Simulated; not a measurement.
## Cu3Sn: equation of state with LDA

Cu3Sn:

```xyz
4
Lattice="0.0000 3.0830 3.0830 3.0830 0.0000 3.0830 3.0830 3.0830 0.0000" Properties=species:S:1:pos:R:3 pbc="T T T"
Sn    0.0000    0.0000    0.0000
Cu    1.5415    1.5415    1.5415
Cu    4.6245    4.6245    4.6245
Cu    3.0830    3.0830    3.0830
```

The cell comes from a database or a generator and needn't be the stable form of this composition.

```
Program             : unnamed code
Task                : equation of state
Functional          : LDA
Potentials or basis : built-in PAW
Cutoff              : 420 eV
Density cutoff      : 1680 eV
k mesh              : 8 × 8 × 8
Occupations         : fermi-dirac, width 0.05 eV
Spin                : no spin polarisation
```

* Equilibrium volume: 13.40 Å³/atom (rough: see the caveat)
* Bulk modulus: 145 GPa (rough)

Energy against volume, from the lowest point:
```
volume (Å³/atom)  energy (meV/atom)
          13.773               0.00
          14.066               9.14
          14.359              22.52
          14.652              39.57
          14.945              59.78
          15.238              82.77
          15.531             108.13
```

All runs of the series together: 13 s on 2 threads of Arm Neoverse V2 (shared host).

Caveat: the minimum lies near or beyond the end of the volumes run.
